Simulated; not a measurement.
Input file:

```yaml
crystal:
  lattice:
    - [2.9501846799, 0.0, 0.0]
    - [-1.47509234, 3.8632593092, 0.0]
    - [0.0, 0.0, 24.9014904014]
  atoms:
    - { symbol: Ta, position: [0.4322387421, 0.8644774841, 0.3011867916] }
    - { symbol: "N", position: [0.7186864905, 0.437372981, 0.3140134502] }
    - { symbol: Ta, position: [0.1509252325, 0.3018504651, 0.3781467432] }
    - { symbol: "N", position: [0.437372981, 0.8747459619, 0.3909734018] }
    - { symbol: Ta, position: [0.869611723, 0.739223446, 0.4551066949] }
    - { symbol: "N", position: [0.1560594714, 0.3121189429, 0.4679333535] }
    - { symbol: Ta, position: [0.5882982135, 0.176596427, 0.5320666465] }
    - { symbol: "N", position: [0.8747459619, 0.7494919238, 0.5448933051] }
    - { symbol: Ta, position: [0.306984704, 0.613969408, 0.6090265982] }
    - { symbol: "N", position: [0.5934324524, 0.1868649048, 0.6218532568] }
    - { symbol: Ta, position: [0.0256711945, 0.0513423889, 0.6859865498] }
    - { symbol: "N", position: [0.3121189429, 0.6242378857, 0.6988132084] }
basis:
  ecutwfc: 420
kpoints:
  mp_grid: { grid: [12, 9, 1] }
hamiltonian:
  xc: pbe
scf:
  occupations: { method: gaussian, width: 0.1 }
  max_iter: 5
output:
  forces: true
  stress: true
  eigenvalues: true
efield:
  axis: 3
  dipole_correction: true
  ramp_width: 0.04
```

Command:
```bash
dft run input.yaml --threads 1 --pin off --max-ram 2560MiB --backend cpu --events-out ev --progress --plain --runs-dir out
```

All numbers below come from an electronic-structure code, DFT PBE, scalar-relativistic, plane waves, PAW.

Part of what the program printed, abridged:

```
Warning: crystal.symmetry: narrowed to the stabiliser of the k-point mesh — unitary ops 2 → 1; excluded 1 operation that carries a point of the 12×9×1 mesh (shift [0, 0, 0]) off the mesh (the run samples exactly the mesh kpoints.mp_grid names, as under crystal.symmetry.detect: false, and its converged state has the mesh's symmetry, not the crystal's; ε∞, the Born charges and the force constants of a linear response (`dielectric:` by the response, `phonons.method: dfpt`) are averaged over those of the crystal's operations that the state keeps within a tolerance, where `mesh_tensors`, `unaveraged_element` or `gamma_mean_max_change_ev_ang2` stands beside them; a row that `dielectric.field_direc ...
Pseudopotentials: kind: paw
Pseudopotential: Ta, paw, valence charge 13, recommended cutoff 420 eV (normal)
Pseudopotential: N, paw, valence charge 5, recommended cutoff 420 eV (normal)
Functional definition: PBE
Crystal: 12 atoms, lattice volume = 283.810 Å³
Basis set: ecut = 420 eV, 5459 PW (Γ), exchange–correlation on 40×60×360 points (8 copies of the dense FFT grid, shifted against one another)
Bands: 66, of which v1, the nominal top of the filled ones, is band 54 counted from 1 (53 counted from 0)
Symmetry: 1 space group operations
k-points: 55 of 108 (time reversal used)
Initial density: superposition of atomic densities (neutral atoms: chi_scale 0, normalization atom), corrected by the library's trained network
Initial wavefunctions: pseudopotential atomic-orbital guess
Functional: x = pbe(κ = 0.804, μ = 0.21951497), c = pbe(β = 0.06672455)
SCF iter   1: F=—  HF=-61906.651668 eV  |F-HF|=—  |Δ(HF+E_count)|=         —  Δρ=6.87e-3  dr2=4.45e-1  ethr=1.77e-3  p=-0.012 e·Å  D=-7.95e-3 V/Å  ΔV_dip=0.20 eV  dr2_dipole=3.17e-1  V_vac-E_F(+/−)=4.06/3.87 eV  ⟨swp⟩=7.9  Hψ=17887  notcnv=0
efield: sawtooth ramp at fractional position 0.9800 (placed from the atoms, in the widest stretch of the axis that holds none; the zero of the levels goes with the place), width 0.0400; the density the first Hamiltonian is built on has a dipole p = -0.012 e·Å; the dipole correction subtracts the counter field D = -7.95e-3 V/Å, which shifts the + side's vacuum level by +0.20 eV against the − side's; the planar-averaged density in the ramp window peaks in size at 4.6e-5 e/Å³
SCF iter   2: F=—  HF=-61906.636256 eV  |F-HF|=—  |Δ(HF+E_count)|=   1.54e-2  Δρ=3.72e-3  dr2=1.52e-1  ethr=4.12e-4  p=0.029 e·Å  D=1.86e-2 V/Å  ΔV_dip=-0.46 eV  dr2_dipole=1.53e-3  V_vac-E_F(+/−)=3.62/4.09 eV  ⟨swp⟩=3.1  Hψ=5817  notcnv=0  defer=339
SCF iter   3: F=—  HF=-61906.636016 eV  |F-HF|=—  |Δ(HF+E_count)|=   2.40e-4  Δρ=2.37e-3  dr2=4.53e-2  ethr=1.40e-4  p=0.015 e·Å  D=9.47e-3 V/Å  ΔV_dip=-0.24 eV  dr2_dipole=1.91e-2  V_vac-E_F(+/−)=3.82/4.06 eV  ⟨swp⟩=13.5  Hψ=29001  notcnv=0
SCF iter   4: F=—  HF=-61906.630826 eV  |F-HF|=—  |Δ(HF+E_count)|=   5.19e-3  Δρ=7.23e-4  dr2=8.49e-3  ethr=4.20e-5  p=0.019 e·Å  D=1.22e-2 V/Å  ΔV_dip=-0.30 eV  dr2_dipole=5.79e-3  V_vac-E_F(+/−)=3.79/4.09 eV  ⟨swp⟩=11.1  Hψ=24660  notcnv=0
SCF iter   5: F=—  HF=-61906.629924 eV  |F-HF|=—  |Δ(HF+E_count)|=   9.02e-4  Δρ=3.71e-4  dr2=2.24e-3  ethr=7.86e-6  p=0.023 e·Å  D=1.47e-2 V/Å  ΔV_dip=-0.37 eV  dr2_dipole=1.25e-3  V_vac-E_F(+/−)=3.76/4.12 eV  ⟨swp⟩=11.3  Hψ=23334  notcnv=0
Error: did not converge after 5 iterations: dr2 = 2.24e-3 (threshold 1.00e-7), under the density mixer `msr1`, which `scf.mixing.algorithm: auto` chose by the deck's other keys (type `scf.mixing.algorithm: msr1` to keep it); raise `scf.max_iter`, which need not help a stalled SCF, or adjust the mixing (`scf.mixing`) or, under a smearing, its width (`scf.occupations.width`, in either direction: another width is another result); this run sums exchange and correlation on more points than the dense box has (`basis.xc_grid`), where a deck that converges on the dense box may not converge: try another level (where the key is left out runs that use forces, runs that use the stress, dielectric runs b ...
```

The run did not converge.

It took 60 s on 1 thread of Intel(R) Xeon(R) 6975P-C (Granite Rapids) (shared host), peak memory 0.89 GiB.

Spin–orbit coupling is left out, which can shift energies with elements as heavy as these.